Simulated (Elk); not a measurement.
## Deep levels in Ge

```
CELL_PARAMETERS angstrom
-2.57449 2.57449 1.39741
2.57449 -2.57449 1.39741
2.57449 2.57449 -1.39741
ATOMIC_POSITIONS crystal
Ge 0.25000 0.75000 0.50000
Ge 0.50000 0.50000 0.00000
```

Atom numbers follow the list: Ge1, Ge2.

Structure from Materials Project entry mp-78 (possibly hypothetical), not relaxed further.

All numbers below come from DFT, PBE, all-electron APW+lo, Dirac cores, scalar-relativistic bands (Elk 11.2.3 with local patches).

The runs use a Γ-centred 12×12×12 k mesh, Fermi–Dirac smearing of 0.0544 eV, R·Kmax = 8 on the mean sphere radius, lmax = 10, no spin polarisation; no run of a second program bears this one out, and levels, gaps and moments can depend on Elk's basis and start.

Levels are Kohn–Sham eigenvalues in eV below the Fermi level. Cores are solved by the Dirac equation on point nuclei, without Breit or QED terms; the bands are scalar-relativistic. These are initial-state values: measured binding energies are usually larger (except deep s levels of the heaviest atoms), while splittings and shifts carry over better.

Ge1 (sphere radius 2.32 bohr, 30.28 e inside): 1s 10953.2, 2s 1366.49, 2p1/2 1214.91, 2p3/2 1183.04, 3s 163.71, 3p1/2 113.74, 3p3/2 109.46

Q: What are the spin–orbit splittings of the core shells of Ge1?

A: 2p 31.9 eV, 3p 4.3 eV.

Shifts from these values (positive: deeper below the Fermi level) under changes of the run:

| change | Ge1 1s (eV) | Ge1 3p3/2 (eV) |
| --- | --- | --- |
| volume scaled by 1.04 | -0.01 | -0.03 |
| volume scaled by 1.02 | -0.01 | -0.01 |
| volume scaled by 0.96 | +0.02 | +0.04 |
| volume scaled by 0.94 | +0.03 | +0.06 |
| volume scaled by 0.98 | +0.01 | +0.02 |
| volume scaled by 1.01 | 0.00 | -0.01 |
| volume scaled by 0.99 | 0.00 | +0.01 |
| volume scaled by 1.06 | -0.02 | -0.04 |

Cost: 9 timed runs behind this (inputs of 2 atoms) took 62 s to 2.5 min of wall time each (median 1.9 min), on one thread of Arm Neoverse N1 (where recorded). Launch command of the longest: `OMP_NUM_THREADS=1 elk`. Some hosts were shared with other jobs.
